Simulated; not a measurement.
**KMnF3: energy against volume and a worked fit**

```cif
data_structure
_symmetry_space_group_name_H-M 'Pm-3m'
_symmetry_Int_Tables_number 221
_cell_length_a 4.1893
_cell_length_b 4.1893
_cell_length_c 4.1893
_cell_angle_alpha 90.000
_cell_angle_beta 90.000
_cell_angle_gamma 90.000
_cell_volume 73.52
loop_
_atom_site_label
_atom_site_type_symbol
_atom_site_symmetry_multiplicity
_atom_site_Wyckoff_symbol
_atom_site_fract_x
_atom_site_fract_y
_atom_site_fract_z
_atom_site_occupancy
Mn1 Mn 1 a 0.00000 0.00000 0.00000 1
K1 K 1 b 0.50000 0.50000 0.50000 1
F1 F 3 d 0.00000 0.00000 0.50000 1
```

The cell was scaled at fixed shape and fractions and run with an electronic-structure code, all-electron LAPW, scalar-relativistic; PBEsol, k mesh 6 × 6 × 6 on the cell of 5 atoms, fermi-dirac occupations of 0.05 eV, collinear spin, ferromagnetic start, no spin-orbit coupling. Energies are those that the program minimises, any entropy of the smearing included. The magnetic state is the one that the start led to, which needn't be the lowest.

```tsv
V (Å³/atom)	energy over the lowest row (meV/atom)
13.8224	10.248
14.1165	3.834
14.4105	0.527
14.7046	0.000
14.9987	1.946
15.2928	?
15.5869	12.243
```

Question: Fit the third-order Birch-Murnaghan form, give V0, B0 and B′, and predict the energy left open.

Answer: With y = (V0/V)^(2/3), E = E0 + (9 V0 B0/16) [(y - 1)³ B′ + (y - 1)² (6 - 4y)]. Least squares through the rows shown give V0 = 14.6163 Å³/atom, E0 = -0.115 meV, B0 = 69.33 GPa (1 eV/Å³ = 160.218 GPa) and B′ = 4.64, with a largest miss of 0.002 meV. At V = 15.2928 the form with these constants gives 6.107 meV; the run gave 6.108 meV an atom.

The PBEsol equation of state behind this (5 atoms in its input) took 3.4 min of wall time on 4 threads of Intel Xeon at 2.5 GHz (Skylake/Cascade Lake). The host was shared with other jobs. The program was a development build.
